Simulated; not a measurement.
## GaAs: equation of state with rPW86-PBE

The system is GaAs.

```
CELL_PARAMETERS angstrom
0.00000 2.82685 2.82685
2.82685 0.00000 2.82685
2.82685 2.82685 0.00000
ATOMIC_POSITIONS crystal
As 0.75000 0.75000 0.75000
Ga 0.00000 0.00000 0.00000
```

| Quantity | Value |
| --- | --- |
| Program | unnamed code |
| Task | equation of state |
| Functional | rPW86-PBE |
| Potentials or basis | built-in PAW |
| Cutoff | 420 eV |
| Density cutoff | 1680 eV |
| k mesh | 8 × 8 × 8 |
| Occupations | fermi-dirac, width 0.05 eV |
| Spin | no spin polarisation |

The equilibrium volume is 24.90 Å³/atom (rough: see the caveat) and the bulk modulus is 50 GPa (rough).

Energy against volume, from the lowest point:
```
volume (Å³/atom)  energy (meV/atom)
          21.234             110.67
          21.686              79.83
          22.138              54.69
          22.590              34.64
          23.041              19.19
          23.493               7.79
          23.945               0.00
```

All runs of the series together: 8.1 s on 2 threads of Arm Neoverse V2, on a shared host.

Caveat: the potentials were made for another functional, which shifts forces and pressure; the minimum lies near or beyond the end of the volumes run.
